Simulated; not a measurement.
Two runs on SrCd

The cell is COD entry 2310286, as deposited and not checked against the literature; nothing was relaxed. The listed cell was then made from it by scaling, straining or moving an atom.

First run: DFT, PBE, all-electron LAPW, scalar-relativistic.

Command: `dft run input.yaml --threads 1 --pin off --max-ram 2048MiB --backend cpu --events-out ev --progress --plain --runs-dir out` The run took about 13 s on 1 thread of a shared machine.

```yaml
crystal:
  lattice:
    - [4.0815101282, 0.0, 0.0]
    - [0.0, 4.0815101282, 0.0]
    - [0.0, 0.0, 4.0815101282]
  atoms:
    - { symbol: Sr, position: [0.5, 0.5, 0.5] }
    - { symbol: Cd, position: [0.0, 0.0, 0.0] }
kpoints:
  mp_grid: { grid: [10, 10, 10] }
scf:
  occupations: { method: fermi_dirac, width: 0.08 }
hamiltonian:
  xc: pbe
  pseudopotentials: { kind: all_electron, lapw: { basis_error: 0.0005 } }
output:
  forces: true
  stress: true
  eigenvalues: true
```

Result: converged; pressure -0.13 GPa; no gap on the k mesh; 9 SCF iterations.

The input is then changed:

```diff
@@ -14,7 +14,9 @@
   xc: pbe
   pseudopotentials: { kind: all_electron, lapw: { basis_error: 0.0005 } }
+  dispersion: d3bj
 output:
   forces: true
   stress: true
   eigenvalues: true
+accuracy: low
```

**Question.** Predict the outcome of the changed run.

**Answer.** It converged; pressure -1.51 GPa; no gap on the k mesh; 9 SCF iterations.

The results part of its log:

```
SCF 1 converged in 9 iterations: F = -238755.830315 eV  dr2 = 6.18e-8
SCF converged after 9 iterations
Free energy (F): -238755.830315 eV
Harris-Foulkes:  -238755.830315 eV  (|F-HF|=1.07e-7)
Internal energy: -238755.802705 eV  (E = F + TS)
E sigma→0 (E₀):  -238755.816510 eV
Entropy (-TS):   -0.027610 eV (-13.805 meV/atom)
Fermi energy:    9.665083 eV
--- Per-component energies (eV) ---
  E_band       = -3149.814261
  E_kinetic    = 248563.421428
  E_xc         = -7071.884846
  E_electrostatic = -480246.743143  (all electrons and nuclei)
  E_disp       = -0.596144  (pairwise vdW)
  E_smearing   = -0.027610  (= −TS)
  E_closure    = 0.000000  (closes the sum)
  E_atoms      = -238752.187135  (free atoms, spherical and without spin; not in F)
  Σ components = -238755.830315   (vs F -238755.830315, Δ=0.00e0)
  Basis errors (estimates in eV, not in F): energy 1.4e-4 per atom: plane waves 1.2e-4 (6.3e-5 summed), levels above the bands 1.8e-29, relativity 2.4e-8, radial functions 1.4e-5, core shells 3.3e-8; eigenvalues (radial functions only) 1.2e-6; not estimated: angular momenta, meshes, grids; target (lapw.basis_error) 5.0e-4; muffin-tin radii Sr 1.682 Å, Cd 1.853 Å
--- Forces (eV/Å), atoms counted from 1 ---
  atom   1  Sr     0.00000000     0.00000000     0.00000000
  atom   2  Cd    -0.00000000     0.00000000     0.00000000
  max |Σ_I F_I| component: 4.52e-31 eV/Å
--- Stress (GPa, compression-positive) ---
       -1.508447       0.000000       0.000000
        0.000000      -1.508447       0.000000
        0.000000       0.000000      -1.508447
  P = ⅓ Tr σ = -1.5084 GPa (-15.084 kbar)
--- Band table (eV; the first three rows and the last of 56) ---
  k-point 0: bands = ["-241.2591", "-241.2591", "-241.2591", "-113.2030", "-113.2030", "-113.2012", "-113.2012", "-113.2012", "-92.9781", "-54.0183", "-54.0183", "-54.0183", "-26.2326", "-8.1769", "-8.1769", "-8.1769", "1.0819", "1.0819", "1.2067", "1.2067", "1.2067", "4.0406", "11.0143", "11.0143", "13.4771", "13.4771", "13.4771", "14.6811"]
  k-point 1: bands = ["-241.2591", "-241.2591", "-241.2591", "-113.2030", "-113.2030", "-113.2012", "-113.2012", "-113.2012", "-92.9781", "-54.0183", "-54.0183", "-54.0183", "-26.2317", "-8.1951", "-8.1755", "-8.1755", "1.0840", "1.0959", "1.2038", "1.2038", "1.2076", "4.1504", "10.8162", "11.0466", "13.1700", "13.1700", "13.2157", "14.6855"]
  k-point 2: bands = ["-241.2591", "-241.2591", "-241.2591", "-113.2030", "-113.2030", "-113.2012", "-113.2012", "-113.2012", "-92.9781", "-54.0184", "-54.0183", "-54.0183", "-26.2294", "-8.2423", "-8.1719", "-8.1719", "1.0895", "1.1325", "1.1965", "1.1965", "1.2101", "4.4729", "10.0781", "11.1361", "12.6717", "12.6717", "13.2415", "14.6972"]
  k-point 55: bands = ["-241.2591", "-241.2591", "-241.2591", "-113.2030", "-113.2030", "-113.2012", "-113.2012", "-113.2012", "-92.9781", "-54.0186", "-54.0186", "-54.0186", "-26.2058", "-8.3130", "-8.3130", "-8.3130", "1.1330", "1.1330", "1.1330", "1.3225", "1.3225", "8.7996", "8.9962", "8.9962", "8.9962", "13.9698", "13.9698", "13.9698"]
```
